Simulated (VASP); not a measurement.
GaAs, 4 atoms in the cell. Symmetry: P6_3mc, No. 186, hexagonal system. Conventional cell: a = 3.994 Å, b = 3.994 Å, c = 6.586 Å, α = 90.00°, β = 90.00°, γ = 120.00°. As (site symmetry 3m) has 4 Ga at 2.45 to 2.46 Å as nearest neighbours. Ga (site symmetry 3m) is surrounded by 4 As at 2.45 to 2.46 Å. Measurements of this composition are mostly on another form, of space group No. 216.

- Program: VASP 6.6.1
- Task: single point
- Functional: PBE
- Potentials or basis: VASP PAW PBE potentials, release 64 (As, Ga_d)
- Cutoff: 520 eV
- k mesh: 8 × 8 × 4
- Occupations: gaussian, width 0.02 eV
- Spin: no spin polarisation
- Further INCAR settings: ALGO = Normal; EDIFF = 1e-06

Potentials or basis: VASP PAW PBE potentials, release 64 (As, Ga_d).

Run with:

```sh
$ cat potpaw_PBE.64/As/POTCAR potpaw_PBE.64/Ga_d/POTCAR > POTCAR
$ mpirun -np 1 vasp_std > vasp.out
```

Hardware: 1 thread of Intel(R) Xeon(R) Platinum 8259CL CPU @ 2.50GHz (Skylake/Cascade Lake) (shared host).

**Question.** Estimate the wall time of this run.

**Answer.** Run time: 46 s on 1 thread of Intel(R) Xeon(R) Platinum 8259CL CPU @ 2.50GHz (Skylake/Cascade Lake) (shared host), peak memory 0.22 GiB. Counts: scf iterations 12, k points 30.
